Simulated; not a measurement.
# K2Se: the cell at several levels of theory

One table from this session's results is given with a row withheld; the runs are named, their logs left out.

Code: an electronic-structure code. PAW datasets, plane waves, zero pressure. Computed at 0 K without zero-point motion; spin polarisation is off.

**The structure to begin with**

It is cubic, Fm-3m (No. 225); a = 7.672 Å in the conventional setting, 37.63 Å³ an atom. Around K lie 4 Se at 3.32 Å; around Se lie 8 K at 3.32 Å.

The structure in full:

```cif
data_structure
_symmetry_space_group_name_H-M 'P 1'
_symmetry_Int_Tables_number 1
_cell_length_a 5.4249
_cell_length_b 5.4249
_cell_length_c 5.4249
_cell_angle_alpha 60.000
_cell_angle_beta 60.000
_cell_angle_gamma 60.000
_cell_volume 112.89
loop_
_atom_site_label
_atom_site_type_symbol
_atom_site_fract_x
_atom_site_fract_y
_atom_site_fract_z
_atom_site_occupancy
K1 K 0.25000 0.25000 0.25000 1
K2 K 0.75000 0.75000 0.75000 1
Se1 Se 0.00000 0.00000 0.00000 1
```

The first run:

input.yaml reads:

```yaml
crystal:
  lattice:
    - [0.0, 3.8359557217, 3.8359557217]
    - [3.8359557217, 0.0, 3.8359557217]
    - [3.8359557217, 3.8359557217, 0.0]
  atoms:
    - { symbol: K, position: [0.25, 0.25, 0.25] }
    - { symbol: K, position: [0.75, 0.75, 0.75] }
    - { symbol: Se, position: [0.0, 0.0, 0.0] }
kpoints:
  mp_grid: { grid: [6, 6, 6] }
hamiltonian:
  xc: pbe
scf:
  occupations: { method: fermi_dirac, width: 0.02 }
relax:
  f_tol: 0.005
  cell: {}
output:
  write_density: true
  write_potential: true
  elf: true
  volumetric_format: npy
```

Started as:

```bash
dft run input.yaml --threads 2 --pin off --max-ram 29491MiB --backend cpu --events-out ev --progress --plain --runs-dir out
```

Steps of the session up to this table: Relaxing with PBE; Relaxing with r2SCAN; PBEsol: cell and atoms; Relaxation with LDA; Relaxing with HSE06.

One of the session's tables, all rows but one given; the rest of the session is left out.

| level | a (Å) | volume (Å³/atom) |
| --- | --- | --- |
| PBE | 7.745 | 38.712 |
| r2SCAN | 7.681 | 37.763 |
| PBEsol | ? | ? |
| LDA | 7.458 | 34.568 |
| HSE06 | 7.704 | 38.098 |

Estimate the missing values for PBEsol.

As computed: a (Å): 7.604; volume (Å³/atom): 36.645. In the column «a (Å)» it lies between LDA (7.458) and r2SCAN (7.681).

From the start to the first minimum the volume moved by +2.9 %. LDA gives the smallest cell and PBE the largest; they differ by 12.0 % in volume, a mean of 3.8 % in length. The meshes differ: PBE 6×6×6, r2SCAN 6×6×6, PBEsol 6×6×6, LDA 6×6×6, HSE06 4×4×4.

Wall time of the runs with 3 atoms in the input: PBEsol relaxation, 3.5 s on 2 threads; LDA relaxation, 3.5 s on 2 threads; PBE relaxation, 3.6 s on 2 threads; r2SCAN relaxation, 8.6 s on 2 threads; HSE06 relaxation, 79 s on one NVIDIA H100 GPU, with 2 threads. They ran on 2 threads of AMD EPYC 7R13 (Zen 3), plus one NVIDIA H100 GPU for one of the runs. This isn't a like-for-like benchmark. The hosts were shared, and the program was a development build.
